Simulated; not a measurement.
A 3-atom cell of MgBr₂ started from a crystallographic database, relaxed with r2SCAN+rVV10: 8 runs in a plane-wave code, each a construction of maximally localised Wannier functions. The symmetry is P-3m1 (No. 164, trigonal); conventional cell a = 3.827 Å, c = 6.270 Å, 26.51 Å³ an atom. Mg has 6 Br at 2.67 Å; Br has 3 Mg at 2.67 Å. Calculated for a static, non-magnetic cell.

```
CELL_PARAMETERS angstrom
3.82723 0.00000 0.00000
-1.91361 3.31448 0.00000
0.00000 0.00000 6.27047
ATOMIC_POSITIONS crystal
Mg 0.00000 0.00000 0.00000
Br 0.33333 0.66667 0.23920
Br 0.66667 0.33333 0.76080
```

Windows count from the top of the filled bands; a dash means that no such window was set (without an outer window there is no disentanglement). Rows marked drawn have settings drawn at random (some not listed).

| functional | SCF mesh | trial orbitals | functions | mesh | window (eV) | frozen (eV) | settings | Ω total (Å²) | Ω invariant (Å²) | largest spread (Å²) | least projectability | interpolation miss of the model's filled bands (eV, to the nearest computed level) |
| --- | --- | --- | --- | --- | --- | --- | --- | --- | --- | --- | --- | --- |
| PBE | 6×6×4 | Br s, Br p | 8 | 6×6×2 | – | – | chosen | 9.71 | 8.13 | 1.22 | 0.94 | 0.053 |
| PBE | 6×6×4 | Br s, Br p | 8 | 12×12×4 | – | – | chosen | 10.12 | 8.56 | 1.27 | 0.94 | 0.004 |
| PBE | 6×6×4 | Br p | 6 | 6×6×4 | – | – | drawn | 10.22 | 10.14 | 1.71 | 0.88 | 0.009 |
| r2SCAN | 6×6×4 | Br s, Br p | 8 | 6×6×4 | – | – | chosen | 9.68 | 8.09 | 1.21 | 0.95 | 0.007 |
| r2SCAN | 6×6×4 | Br p | 6 | 6×6×4 | – | – | chosen | 9.96 | 9.90 | 1.66 | 0.89 | 0.007 |
| HSE06 | 6×6×4 | Br p | 6 | 6×6×4 | – | – | chosen | 10.00 | 9.93 | 1.67 | 0.88 | – |

**Question.** Estimate from these rows what the further settings give.
```tsv
functional	SCF mesh	trial orbitals	functions	mesh	window (eV)	frozen (eV)	settings
PBE	6×6×4	Br s, Br p	8	6×6×4	–	–	chosen
HSE06	6×6×4	Br s, Br p	8	6×6×4	–	–	chosen
```

**Answer.**

| functional | SCF mesh | trial orbitals | functions | mesh | window (eV) | frozen (eV) | settings | Ω total (Å²) | Ω invariant (Å²) | largest spread (Å²) | least projectability | interpolation miss of the model's filled bands (eV, to the nearest computed level) |
| --- | --- | --- | --- | --- | --- | --- | --- | --- | --- | --- | --- | --- |
| PBE | 6×6×4 | Br s, Br p | 8 | 6×6×4 | – | – | chosen | 9.92 | 8.35 | 1.25 | 0.94 | 0.010 |
| HSE06 | 6×6×4 | Br s, Br p | 8 | 6×6×4 | – | – | chosen | 9.70 | 8.11 | 1.22 | 0.95 | – |

A dash in the last column means that the miss wasn't evaluated.

For Br s, Br p with PBE the spread goes 9.71 Å² (6×6×2), 9.92 Å² (6×6×4), 10.12 Å² (12×12×4): finite differences on a coarse mesh understate it.

The runs are scalar-relativistic, without spin-orbit coupling.

Cost: 8 timed runs behind this (inputs of 3 atoms) needed 1.4 to 80 s of wall time each (median 3.2 s), on 4 threads of Arm Neoverse V2. Launch command: `dft run input.yaml --threads 4 --pin off --max-ram 3686MiB --backend cpu --events-out ev --progress --plain --runs-dir out`. The hosts were shared with other jobs. The program was a development build.
